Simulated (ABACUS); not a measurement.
# CeO (P1) in ABACUS: convergence with radius

Aim: find how far radius must go before the results for CeO settle, at PBE. This setting moves, with any that are tied to it; all else stays.

Everything below comes from runs of ABACUS 3.10.1. Logs are shortened: lines on timing, memory, paths and dates and some standing lists are left out, and cuts for length are marked.

## (1) The cell of the first run

The typed cell holds 2 atoms: a = 3.512 Å, b = 3.512 Å, c = 3.512 Å, α = 60.00°, β = 60.00°, γ = 60.00°.

The cell comes from a database or a generator and needn't be the stable form of this composition.

The cell isn't the ideal one: atoms moved at random.

## (2) With radius 4.5 bohr

File INPUT:

```
INPUT_PARAMETERS
suffix              CeO
calculation         scf
basis_type          lcao
pseudo_dir          ./
orbital_dir         ./
symmetry            1
dft_functional      pbe
ecutwfc             100
pseudo_rcut         10
nspin               2
nbands              13
ks_solver           scalapack_gvx
smearing_method     mp
smearing_sigma      0.00734986
scf_thr             1e-07
scf_nmax            100
mixing_type         broyden
mixing_beta         0.4
cal_force           1
cal_stress          1
out_mul             1
```

File STRU:

```
ATOMIC_SPECIES
Ce 140.1160 Ce.upf
O 15.9990 O.upf

NUMERICAL_ORBITAL
Ce_confined-atom_4.5au_4s3p3d1f.orb
O_confined-atom_4.5au_3s3p2d1f.orb

LATTICE_CONSTANT
1.8897261246

LATTICE_VECTORS
0.0000000000 2.4831414422 2.4831414422
2.4831414422 0.0000000000 2.4831414422
2.4831414422 2.4831414422 0.0000000000

ATOMIC_POSITIONS
Direct

Ce
0.0
1
0.0108770000 -0.0117260000 -0.0084220000 1 1 1 mag 0

O
0.0
1
0.4729180000 0.5176950000 0.5061770000 1 1 1 mag 0
```

File KPT:

```
K_POINTS
0
Gamma
7 7 7 0 0 0
```

Potentials or basis: PseudoDojo NC SR 0.4.1 PBE standard, lanthanides 3+ (f in core), TZDP LCAO (the cutoffs set its grid).

On the command line:

```
> OMP_NUM_THREADS=1 mpirun -np 4 abacus > log
```

running log:

```text
ABACUS v3.10.1

               Atomic-orbital Based Ab-initio Computation at UStc

 ------------------------------------------------------------------------------------

 READING GENERAL INFORMATION
                           global_out_dir = OUT.CeO/
                           global_in_card = INPUT
                               pseudo_dir = ./
                              orbital_dir = ./
                                    DSIZE = 4
                                    GSIZE = 1

 READING UNITCELL INFORMATION
                                    ntype = 2
                  lattice constant (Bohr) = 1.88973
              lattice constant (Angstrom) = 1

 READING ATOM TYPE 1
                               atom label = Ce
                      L=0, number of zeta = 4
                      L=1, number of zeta = 3
                      L=2, number of zeta = 3
                      L=3, number of zeta = 1
             number of atom for this type = 1
               magnetization of element 1 = 0

 READING ATOM TYPE 2
                               atom label = O
                      L=0, number of zeta = 3
                      L=1, number of zeta = 3
                      L=2, number of zeta = 2
                      L=3, number of zeta = 1
             number of atom for this type = 1
               magnetization of element 2 = 0
          Autoset magnetism for this atom = 1
          Autoset magnetism for this atom = 1

                        TOTAL ATOM NUMBER = 2
DIRECT COORDINATES
    atom                   x                   y                   z     mag                  vx                  vy                  vz
taud_Ce1            0.0108770000        0.9882740000        0.9915780000  1.0000        0.0000000000        0.0000000000        0.0000000000
taud_O1            0.4729180000        0.5176950000        0.5061770000  1.0000        0.0000000000        0.0000000000        0.0000000000

                          Volume (Bohr^3) = 206.648
                             Volume (A^3) = 30.622

 Lattice vectors: (Cartesian coordinate: in unit of a_0)
                   +0            +2.48314            +2.48314
             +2.48314                  +0            +2.48314
             +2.48314            +2.48314                  +0
 Reciprocal vectors: (Cartesian coordinate: in unit of 2 pi/a_0)
            -0.201358           +0.201358           +0.201358
            +0.201358           -0.201358           +0.201358
            +0.201358           +0.201358           -0.201358
 The esolver type has been set to : ksdft_lcao

                PAO radial cut off (Bohr) = 10

 Read in pseudopotential file is Ce.upf
                     pseudopotential type = NC
          exchange-correlation functional = PBE
                 nonlocal core correction = 1
[... 204 lines left out ...]
                                   glayer = [ 4, 4, 4 ]
                             glayer_minus = [ 3, 3, 3 ]

Find the coordinate range of the input atom(unit:lat0).
                                  min_tau = [ -12.4, -12.5, -12.4 ]
                                  max_tau = [ 19.8, 17.4, 17.4 ]
                                BoxNumber = [ 7, 7, 7 ]

 SETUP EXTENDED REAL SPACE GRID FOR GRID INTEGRATION
                          real space grid = [ 45, 45, 45 ]
                 big cell numbers in grid = [ 15, 15, 15 ]
             meshcell numbers in big cell = [ 3, 3, 3 ]
                        extended fft grid = [ 13, 13, 13 ]
                dimension of extened grid = [ 42, 42, 42 ]
                            UnitCellTotal = 27
              Atom number in sub-FFT-grid = 2
    Local orbitals number in sub-FFT-grid = 64
                                ParaV.nnr = 40696
                                 init_chg = atomic

 LCAO ALGORITHM --------------- ION=   1  ELEC=   1--------------------------------
          total magnetism (Bohr mag/cell) = 0.245822
       absolute magnetism (Bohr mag/cell) = 0.271476
                        nelec for spin up = 8.62291
                      nelec for spin down = 8.37709
[... 226 lines left out ...]
 Density error is 2.47816185263e-08
----------------------------------------------------------
     Energy           Rydberg                 eV
----------------------------------------------------------
 E_KohnSham     -104.6262272698      -1423.5128511127
 E_KS(sigma->0) -104.6262287570      -1423.5128713472
 E_Harris       -104.6262270547      -1423.5128481854
 E_band         2.9126883374         39.6291578873
 E_one_elec     -0.5830624453        -7.9329715457
 E_Hartree      12.9250637345        175.8545138025
 E_xc           -25.0162971172       -340.3641836544
 E_Ewald        -91.9519359035       -1251.0702704184
 E_entropy(-TS) 0.0000044616         0.0000607033
 E_descf        0.0000000000         0.0000000000
 E_exx          0.0000000000         0.0000000000
 E_Fermi        1.3159312998         17.9041638533
----------------------------------------------------------

 charge density convergence is achieved
 final etot is -1423.5128511 eV
 EFERMI = 17.904163853 eV

 STATE ENERGY(eV) AND OCCUPATIONS    NSPIN == 2
SPIN UP :
 1/172 kpoint (Cartesian) = 0.0000 0.0000 0.0000 (873 pws)
       1       -18.4045     0.00291545
       2       -2.50622     0.00291545
       3      -0.254625     0.00291545
       4      -0.243283     0.00291545
       5      -0.208974     0.00291545
       6        12.4826     0.00291545
       7        12.4959     0.00291545
       8        12.5285     0.00291545
       9        17.3639     0.00291545
      10        17.4722     0.00291545
      11        17.5142     0.00291545
      12        19.6946   -2.03778e-89
      13        20.3807   -2.81873e-89
[... 61 lines left out ...]
 6/172 kpoint (Cartesian) = 0.0000 0.0000 0.057531 (876 pws)
       1       -18.3086     0.00583090
       2       -3.12097     0.00583090
       3      -0.447406     0.00583090
       4      -0.421268     0.00583090
       5       0.318952     0.00583090
       6        11.3319     0.00583090
       7        12.4186     0.00583090
       8        12.4793     0.00583090
       9        16.9699     0.00583090
      10        18.5111   -1.00374e-18
      11        18.5600   -2.24984e-21
      12        20.2857   -5.42107e-89
      13        20.8351   -6.67185e-89

[... levels at 338 further k points ...]

-------------------------------------------------
 Total Magnetism (uB)
-------------------------------------------------
                        Ce1        -0.0000000261
                         O1         0.0000000009
-------------------------------------------------

 correction force for each atom along direction 1 is -2.73665e-05
 correction force for each atom along direction 2 is -2.63122e-05
 correction force for each atom along direction 3 is 1.25309e-05
------------------------------------------------------------------------------------------
 TOTAL-FORCE (eV/Angstrom)
------------------------------------------------------------------------------------------
                       Ce1         1.1025903224        -0.5727862216        -0.2092646202
                        O1        -1.1025903224         0.5727862216         0.2092646202
------------------------------------------------------------------------------------------

----------------------------------------------------------------
 TOTAL-STRESS (KBAR)
----------------------------------------------------------------
        -2.3366041693         9.1883261635         3.3407630072
         9.1883261635       -24.0535239403        -1.1822763285
         3.3407630072        -1.1822763285       -31.5255241461
----------------------------------------------------------------
 TOTAL-PRESSURE: -19.305217 KBAR

 --------------------------------------------
 !FINAL_ETOT_IS -1423.5128511127240927 eV
 --------------------------------------------
```

stdout:

```text
ABACUS v3.10.1

               Atomic-orbital Based Ab-initio Computation at UStc

%%%%%%%%%%%%%%%%%%%%%%%%%%%%%%%%%%%%%%%%%%%%%%%%%%%%%%%%%%%%%%%%%%%%%%%%%%%%%%%%%%%%%%%%%%%%%%%%%%%%%%%%%
 Warning: the number of valence electrons in pseudopotential > 4 for Ce: [Xe] 4f1 5d1 6s2
[... 42 lines left out ...]
 TOTAL-STRESS (KBAR)
----------------------------------------------------------------
        -2.3366041693         9.1883261635         3.3407630072
         9.1883261635       -24.0535239403        -1.1822763285
         3.3407630072        -1.1822763285       -31.5255241461
----------------------------------------------------------------
 TOTAL-PRESSURE: -19.305217 KBAR
```

mulliken.txt:

```text
 0
CALCULATE THE MULLIkEN ANALYSIS FOR EACH ATOM
 Total charge of spin 1:	8.5
 Total charge of spin 2:	8.5
 Total charge:	17
[... 97 lines left out ...]
fx^3-3*xy^2                            0              0.0007              0.0007              0.0014              0.0000
f3yx^2-y^3                             0              0.0007              0.0007              0.0014              0.0000
SUM OVER M                                            0.0054              0.0054              0.0107             -0.0000
SUM OVER M+Zeta                                       0.0054              0.0054              0.0107             -0.0000

SUM OVER M+Zeta+L                                     3.7789              3.7789              7.5578              0.0000

Total Charge on atom:                  O              7.5578
Total Magnetism on atom:               O              0.0000
```

Wall time 95 s (4 MPI ranks of Intel Xeon Platinum 8375C at 2.90GHz (Ice Lake), shared host); peak memory 0.84 GiB.

What came out:

```yaml
Free_energy: -1423.5129 eV
Largest_force: 1.260 eV/Å
Band_gap_on_the_k_mesh: none (metal or under the smearing width)
Net_moment: 0.00 μB per cell
Absolute_moment: 0.00 μB per cell
Mulliken_charges: Ce +1.56; O -1.56 e
```

## (3) With radius 5 bohr

INPUT is that of step 2.

Changes to STRU since step 2:

```diff
@@ -5,4 +5,4 @@
 NUMERICAL_ORBITAL
-Ce_confined-atom_4.5au_4s3p3d1f.orb
-O_confined-atom_4.5au_3s3p2d1f.orb
+Ce_confined-atom_5au_4s3p3d1f.orb
+O_confined-atom_5au_3s3p2d1f.orb
```

KPT is that of step 2.

Potentials or basis: PseudoDojo NC SR 0.4.1 PBE standard, lanthanides 3+ (f in core), TZDP LCAO (the cutoffs set its grid).

On the command line:

```
> OMP_NUM_THREADS=1 mpirun -np 4 abacus > log
```

Run time: 83 s. Hardware: 4 MPI ranks of Intel Xeon Platinum 8375C at 2.90GHz (Ice Lake), shared host; peak memory 0.84 GiB.

What came out:

```yaml
Free_energy: -1424.6320 eV
Largest_force: 0.999 eV/Å
Band_gap_on_the_k_mesh: none (metal or under the smearing width)
Net_moment: 0.00 μB per cell
Absolute_moment: 0.00 μB per cell
Mulliken_charges: Ce +1.46; O -1.46 e
```

## (4) With radius 6 bohr

INPUT is that of step 3.

Changes to STRU since step 3:

```diff
@@ -5,4 +5,4 @@
 NUMERICAL_ORBITAL
-Ce_confined-atom_5au_4s3p3d1f.orb
-O_confined-atom_5au_3s3p2d1f.orb
+Ce_confined-atom_6au_4s3p3d1f.orb
+O_confined-atom_6au_3s3p2d1f.orb
```

KPT is that of step 3.

On the command line:

```
> OMP_NUM_THREADS=1 mpirun -np 4 abacus > log
```

It took 1.7 min on 4 MPI ranks of Intel Xeon Platinum 8375C at 2.90GHz (Ice Lake), shared host; peak memory 0.92 GiB.

What came out:

```
Free energy            : -1425.0840 eV
Largest force          : 1.193 eV/Å
Band gap on the k mesh : none (metal or under the smearing width)
Net moment             : 0.00 μB per cell
Absolute moment        : 0.00 μB per cell
Mulliken charges       : Ce +0.92; O -0.92 e
```

## (5) With radius 7 bohr

INPUT is that of step 4.

Changes to STRU since step 4:

```diff
@@ -5,4 +5,4 @@
 NUMERICAL_ORBITAL
-Ce_confined-atom_6au_4s3p3d1f.orb
-O_confined-atom_6au_3s3p2d1f.orb
+Ce_confined-atom_7au_4s3p3d1f.orb
+O_confined-atom_7au_3s3p2d1f.orb
```

KPT is that of step 4.

On the command line:

```
> OMP_NUM_THREADS=1 mpirun -np 4 abacus > log
```

It took 2.2 min on 4 MPI ranks of Intel Xeon Platinum 8375C at 2.90GHz (Ice Lake), shared host; peak memory 0.84 GiB.

Results (log left out):

```
Free energy            : -1425.1055 eV
Largest force          : 1.222 eV/Å
Band gap on the k mesh : none (metal or under the smearing width)
Net moment             : 0.00 μB per cell
Absolute moment        : 0.00 μB per cell
Mulliken charges       : Ce +0.62; O -0.62 e
```

## (6) With radius 8 bohr

INPUT is that of step 5.

Changes to STRU since step 5:

```diff
@@ -5,4 +5,4 @@
 NUMERICAL_ORBITAL
-Ce_confined-atom_7au_4s3p3d1f.orb
-O_confined-atom_7au_3s3p2d1f.orb
+Ce_confined-atom_8au_4s3p3d1f.orb
+O_confined-atom_8au_3s3p2d1f.orb
```

KPT is that of step 5.

Potentials or basis: PseudoDojo NC SR 0.4.1 PBE standard, lanthanides 3+ (f in core), TZDP LCAO (the cutoffs set its grid).

On the command line:

```
> OMP_NUM_THREADS=1 mpirun -np 4 abacus > log
```

Wall time 2.6 min (4 MPI ranks of Intel Xeon Platinum 8375C at 2.90GHz (Ice Lake), shared host); peak memory 1 GiB.

It converged, with:

| Item | Value |
| --- | --- |
| Free energy | -1425.1050 eV |
| Largest force | 1.222 eV/Å |
| Band gap on the k mesh | none (metal or under the smearing width) |
| Net moment | 0.00 μB per cell |
| Absolute moment | 0.00 μB per cell |
| Mulliken charges | Ce +0.78; O -0.78 e |

## (7) With radius 9 bohr

INPUT is that of step 6.

Changes to STRU since step 6:

```diff
@@ -5,4 +5,4 @@
 NUMERICAL_ORBITAL
-Ce_confined-atom_8au_4s3p3d1f.orb
-O_confined-atom_8au_3s3p2d1f.orb
+Ce_confined-atom_9au_4s3p3d1f.orb
+O_confined-atom_9au_3s3p2d1f.orb
```

KPT is that of step 6.

On the command line:

```
> OMP_NUM_THREADS=1 mpirun -np 4 abacus > log
```

Run time: 4 min. Hardware: 4 MPI ranks of Intel Xeon Platinum 8375C at 2.90GHz (Ice Lake), shared host; peak memory 1.2 GiB.

The run converged. Its results:

```yaml
Free_energy: -1425.1079 eV
Largest_force: 1.220 eV/Å
Band_gap_on_the_k_mesh: none (metal or under the smearing width)
Net_moment: 0.00 μB per cell
Absolute_moment: 0.00 μB per cell
Mulliken_charges: Ce +0.75; O -0.75 e
```

## (8) With radius 10 bohr

INPUT is that of step 7.

Changes to STRU since step 7:

```diff
@@ -5,4 +5,4 @@
 NUMERICAL_ORBITAL
-Ce_confined-atom_9au_4s3p3d1f.orb
-O_confined-atom_9au_3s3p2d1f.orb
+Ce_confined-atom_10au_4s3p3d1f.orb
+O_confined-atom_10au_3s3p2d1f.orb
```

KPT is that of step 7.

On the command line:

```
> OMP_NUM_THREADS=1 mpirun -np 4 abacus > log
```

Wall time 5.5 min (4 MPI ranks of Intel Xeon Platinum 8375C at 2.90GHz (Ice Lake), shared host); peak memory 1 GiB.

It converged, with:

* Free energy: -1425.1166 eV
* Largest force: 1.219 eV/Å
* Band gap on the k mesh: none (metal or under the smearing width)
* Net moment: 0.00 μB per cell
* Absolute moment: 0.00 μB per cell
* Mulliken charges: Ce +0.67; O -0.67 e

## (9) Result

```
  radius  energy less the tightest run, at zero smearing (meV/atom)  largest force (eV/Å)  SCF cycles  CPU time (s)
4.5 bohr                                                     801.79                 1.260          16           380
  5 bohr                                                     242.44                 0.999          15           330
  6 bohr                                                      16.29                 1.193          15           400
  7 bohr                                                       5.57                 1.222          15           520
  8 bohr                                                       5.84                 1.222          15           620
  9 bohr                                                       4.38                 1.220          15           950
 10 bohr                                                       0.00                 1.219          15          1300
```

Against the tightest run, the largest force stays within 0.005 eV/Å from 7 bohr on. Not settled before the last step: the energy (to 1 meV/atom). The tightest run that finished is the yardstick and may itself not be fully converged.

Caveats: the atomic orbitals were generated for these runs and aren't a published set; the magnetic or orbital state may not be the lowest; all typed moments are zero, and the program then starts from 1 μB on every atom; spin-orbit coupling is left out, which moves the levels of the heavy elements; the 4f electrons are frozen in the core as for a trivalent ion, so they carry no moment and show no levels; the basis of atomic orbitals isn't converged, which shifts pressures, moduli and gaps.
